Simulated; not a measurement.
Space group Pmmn:1 (No. 59). a = 3.152 Å, b = 3.636 Å, c = 7.855 Å, α = 90.00°, β = 90.00°, γ = 90.00°
| atom | site | symmetry | x | y | z |
| --- | --- | --- | --- | --- | --- |
| Al | 2b | mm2 | 0.0000 | 0.5000 | 0.1057 |
| Cl | 2a | mm2 | 0.5000 | 0.5000 | 0.3193 |
| O | 2a | mm2 | 0.5000 | 0.5000 | 0.9500 |

Equation of state of this AlClO structure (not necessarily the ground state), with shape and atoms relaxed at each volume where symmetry leaves them free. Theory: DFT PBE+D3(BJ), scalar-relativistic, plane waves, PAW.

Settings: cutoff 420 eV, Γ-centred mesh 8×6×4 on the computed 6-atom cell, Gaussian smearing of 0.02 eV; no spin polarisation.

```csv
V (Å³/atom),E − E(largest V) (meV/atom),P (GPa),gap on mesh (eV)
13.201,26.46,7.54,6.29
13.651,9.44,4.74,6.10
14.101,-0.65,2.62,5.96
14.551,-5.62,1.08,5.84
15.001,-6.98,0.00,5.76
15.451,-6.03,-0.62,5.70
15.901,-3.79,-0.94,5.66
16.501,0.00,-1.05,5.63
```

Task: Fit a third-order Birch–Murnaghan equation to E(V).

Result: V0 = 15.02 Å³/atom, B0 = 27 GPa, B0' = 14.8. B0' is unusual or poorly fixed by this range.

Time and hardware: 8 of the runs behind this (inputs of 6 atoms) took 11 to 59 s of wall time each (median 42 s), on 1 to 2 threads of Arm Neoverse V1 or Intel Xeon Platinum 8488C (Sapphire Rapids). The hosts were shared, so the times are rough. The program was a development build.
